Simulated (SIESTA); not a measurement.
TePd:

```xyz
4
Lattice="4.1521 0.0000 0.0000 -2.0760 3.5958 0.0000 0.0000 0.0000 5.6719" Properties=species:S:1:pos:R:3 pbc="T T T"
Te    2.0761    1.1986    4.2539
Te    0.0000    2.3972    1.4180
Pd    0.0000    0.0000    2.8359
Pd    0.0000    0.0000    0.0000
```

Base run:

```yaml
Program: SIESTA 5.4.2
Functional: vdW-DF-cx
Potentials_or_basis: PseudoDojo 0.4 standard (PBE files)
Basis: DZP (energy shift 0.003 Ry; two zetas on semicore shells)
Grid_cutoff: 800 Ry
Energy_shift: 0.003 Ry
k_mesh: 7 × 7 × 5
Occupations: fermi-dirac, width 0.05 eV
Spin: no spin polarisation
```

Its results: band gap on the k mesh none (metal or under the smearing width); pressure 3.6 GPa.

**Question.** The run is repeated on the same cell with these changes: functional from vdW-DF-cx to BLYP. What comes out?

**Answer.** Band gap on the k mesh none (metal or under the smearing width); pressure 14.5 GPa.

Caveats: the potentials were made for another functional, which shifts forces and pressure; spin-orbit coupling is left out, which moves the levels of the heavy elements; the basis of atomic orbitals isn't converged, which shifts pressures, moduli and gaps.

Wall-clock times with 4 atoms in the input: BLYP band structure, 3.7 min; vdW-DF-cx band structure, 6.5 min. They ran on one thread of Intel Xeon at 2.5 GHz (Skylake/Cascade Lake). Launch command: `siesta < TePd.fdf > TePd.out 2>&1`. Each time covers all that its run computed. The hosts were shared, so the times are rough.
